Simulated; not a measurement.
ZnO (zincite) under changes of volume

One of the cells (11.900 Å³/atom); the others are scaled copies at fixed shape and fractional positions:

```xyz
4
Lattice="3.2493 0.0000 0.0000 -1.6247 2.8140 0.0000 0.0000 0.0000 5.2057" Properties=species:S:1:pos:R:3 pbc="T T T"
Zn    1.6247    0.9380    0.0000
Zn    0.0000    1.8760    2.6029
O     0.0000    1.8760    4.5759
O     1.6247    0.9380    1.9730
```

| Property | Result |
| --- | --- |
| Program | unnamed code |
| Functional | r2SCAN |
| Potentials or basis | all-electron LAPW, scalar-relativistic |
| Cutoff | 397 eV (chosen from the basis error) |
| Basis error allowed | 0.002 eV/atom |
| k mesh | 9 × 9 × 5 |
| Occupations | fermi-dirac, width 0.05 eV |
| Spin | no spin polarisation |

| volume (Å³/atom) | energy over the lowest point (meV/atom) | pressure (GPa) | gap on the mesh (eV) | largest force (eV/Å) |
| --- | --- | --- | --- | --- |
| 11.186 | 16.76 | 9.2 | 1.35 | 0.094 |
| 11.424 | 5.98 | 5.4 | 1.32 | 0.085 |
| 11.662 | 0.58 | 2.0 | 1.29 | 0.077 |
| 11.900 | 0.00 | -1.1 | 1.26 | 0.070 |
| 12.138 | ? | ? | ? | ? |
| 12.376 | 11.35 | -6.3 | 1.19 | 0.056 |
| 12.614 | 22.45 | -8.5 | 1.16 | 0.050 |

Q: What does the run at 12.138 Å³/atom give?

A: Energy over the lowest point 3.75 meV/atom; pressure -3.9 GPa; gap on the mesh 1.22 eV; largest force 0.063 eV/Å.

Worked out: A Birch-Murnaghan fit of order 3 (a polynomial in V^(-2/3)) to the other rows has its minimum at 11.81 Å³/atom with B0 = V·E''(V) = 150 GPa and B' = 4.4 at fixed shape and positions, which overstates the stiffness. It gives 3.74 meV/atom at 12.138 Å³/atom, against the run's 3.75, and -dE/dV = -3.9 GPa, against -3.9. A straight line through the other rows of the gap, of slope -1.6 eV per unit of ln V (its deformation potential), gives 1.22 eV, against the run's 1.22.

Energies are extrapolated to zero smearing.

Time and hardware: 7 timed runs behind this (r2SCAN single point; inputs of 4 atoms) took 14 to 17 s of wall time each (median 16 s), on 2 threads of Intel Xeon 6975P-C (Granite Rapids). Launch command: `dft run input.yaml --threads 2 --pin off --max-ram 6144MiB --backend cpu --events-out ev --progress --plain --runs-dir out`. The hosts were shared with other jobs. The program was a development build.
